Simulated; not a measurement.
# KZnF3: response to a shear that moves c along a

Aim: apply a shear that moves c along a to KZnF3 from +0 to +9 %, where the cell is held and the atoms relax, and follow energy, stress and any gap.

Method: DFT PBEsol, scalar-relativistic, plane waves, PAW.

1 further run of the same task is left out (it didn't finish).

## 1. The system as given

It takes space group Pm-3m (No. 221, cubic). The conventional cell has a = 4.047 Å, b = 4.047 Å, c = 4.047 Å, α = 90.00°, β = 90.00°, γ = 90.00°. K (site symmetry m-3m) is surrounded by 12 F at 2.86 Å. Zn (site symmetry m-3m) is surrounded by 6 F at 2.02 Å. Around F (site symmetry 4/mmm) lie 2 Zn at 2.02 Å and 4 K at 2.86 Å.

Structure file:

```
CELL_PARAMETERS angstrom
4.04742 0.00000 0.00000
0.00000 4.04742 0.00000
0.00000 0.00000 4.04742
ATOMIC_POSITIONS crystal
K 0.00000 0.00000 0.00000
Zn 0.50000 0.50000 0.50000
F 0.00000 0.50000 0.50000
F 0.50000 0.00000 0.50000
F 0.50000 0.50000 0.00000
```

Source of the structure: the Materials Project (structure only).

(A quick probe on a coarse mesh, which set the mesh and smearing, is not shown.)

## 3. Relaxing cell and atoms

input.yaml

```yaml
crystal:
  lattice:
    - [4.04741679, 0.0, 0.0]
    - [0.0, 4.04741679, 0.0]
    - [0.0, 0.0, 4.04741679]
  atoms:
    - { symbol: K, position: [0.0, 0.0, 0.0] }
    - { symbol: Zn, position: [0.5, 0.5, 0.5] }
    - { symbol: F, position: [0.0, 0.5, 0.5] }
    - { symbol: F, position: [0.5, 0.0, 0.5] }
    - { symbol: F, position: [0.5, 0.5, 0.0] }
basis:
  ecutwfc: 420
kpoints:
  mp_grid: { grid: [6, 6, 6] }
hamiltonian:
  xc: pbesol
scf:
  occupations: { method: gaussian, width: 0.02 }
output:
  forces: true
  stress: true
  eigenvalues: true
  write_density: true
  write_potential: true
  elf: true
  volumetric_format: npy
relax:
  adjacent_minimum: "off"
  f_tol: 0.005
  max_steps: 80
  cell: { stress_tol: 0.05 }
```

Command:

```
> dft run input.yaml --threads 1 --pin off --max-ram 2560MiB --backend cpu --events-out ev --progress --plain --runs-dir out
```

Further runs follow: reference cell for the strains; the gap over the whole zone; At +1.5 %; the gap over the whole zone at +1.5 %; strain +3.0 %; band edges over the zone at +3.0 %; the cell strained by +4.5 %; band edges over the zone at +4.5 %; At +6.0 %; band edges over the zone at +6.0 %; strain +9.0 %; band edges over the zone at +9.0 %.

**Question.** What will these runs give? Wanted: relaxed cell; volume; formation energy.

The runs gave:

```
                                                               quantity                                                                      value
                                                           relaxed cell  a = 4.052 Å, b = 4.052 Å, c = 4.052 Å, α = 90.00°, β = 90.00°, γ = 90.00°
                                                   space group (0.01 Å)                                                            Pm-3m (No. 221)
                                                                 volume                                                              13.31 Å³/atom
formation energy (elements from runs with the same settings, not shown)                                                              -2.56 eV/atom
                                                    largest energy cost                                                    11.4 meV/atom at +9.0 %
                             (1/V) d²E/dε², parabola through all points                                                                     34 GPa
```

In words: Relaxation left the volume within 0.5 % of the start. Measured lattice constant a of KZnF3: 4.055 Å (a printed reference work, monograph). This calculation gives 4.052 Å (-0.1 %). That is the cell relaxed with PBEsol, without thermal expansion or zero-point motion. A parabola through all points has a curvature of 34 GPa, a rough value of the shear constant of this plane and direction.

**Sources of the measured values.**

From a printed reference work, monograph, for a bulk crystal of KZnF3: lattice constant a 4.055 Å.

Time and hardware: 13 of the runs behind this (inputs of 5 atoms) took 1.3 to 17 s of wall time each (median 6.2 s), on one thread of Arm Neoverse V2. Of these: PBEsol single point (7 runs), 1.3 to 6.2 s each; PBEsol cell relaxation, 8.9 s. This isn't a like-for-like benchmark. The hosts were shared, so the times are rough. The program was a development build.
